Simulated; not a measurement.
Crystal: SiO2.

```
Si O
1.0
     4.91656    0.00000    0.00000
    -2.45828    4.25786    0.00000
     0.00000    0.00000    5.43163
Si O
3 6
Direct
  0.46880 0.00000 0.66667
  0.53120 0.53120 0.00000
  0.00000 0.46880 0.33333
  0.73144 0.14454 0.45218
  0.85546 0.58690 0.11885
  0.41310 0.26856 0.78551
  0.26856 0.41310 0.21449
  0.58690 0.85546 0.88115
  0.14454 0.73144 0.54782
```

The cell comes from a database or a generator and needn't be the stable form of this composition.

Base run:

- Program: an electronic-structure code
- Functional: r2SCAN
- Potentials or basis: built-in PAW
- Cutoff: 500 eV (not typed: the program's choice for these potentials)
- k mesh: 6 × 6 × 5
- Occupations: fermi-dirac, width 0.05 eV
- Spin: no spin polarisation

Its results: band gap on the k mesh 6.60 eV, indirect (least direct gap 6.90 eV); pressure 0.1 GPa; largest force 0.034 eV/Å.

Task: The run is repeated on the same cell with these changes: functional from r2SCAN to RPBE; cutoff from 500 eV (not typed: the program's choice for these potentials) to 420 eV (not typed: the program's choice for these potentials). What comes out?

Result: Band gap on the k mesh 6.18 eV, indirect (least direct gap 6.47 eV); pressure 9.0 GPa; largest force 0.409 eV/Å.

r2SCAN gives the wider gap, since meta-GGAs in the generalised Kohn-Sham scheme recover part of the derivative discontinuity.

Caveats: the PAW data sets come from PBE, with cores solved anew for the run's functional, which leaves a small shift of forces and pressure.

Wall time of the runs with 9 atoms in the input: RPBE band structure, 12 s on 4 threads of Arm Neoverse V2; r2SCAN band structure, 52 s on 4 threads of Arm Neoverse N1. Launch command: `dft run input.yaml --threads 4 --pin off --max-ram 11264MiB --backend cpu --events-out ev --progress --plain --runs-dir out`. Each time covers all that its run computed. The hosts were shared, so the times are rough. The program was a development build.
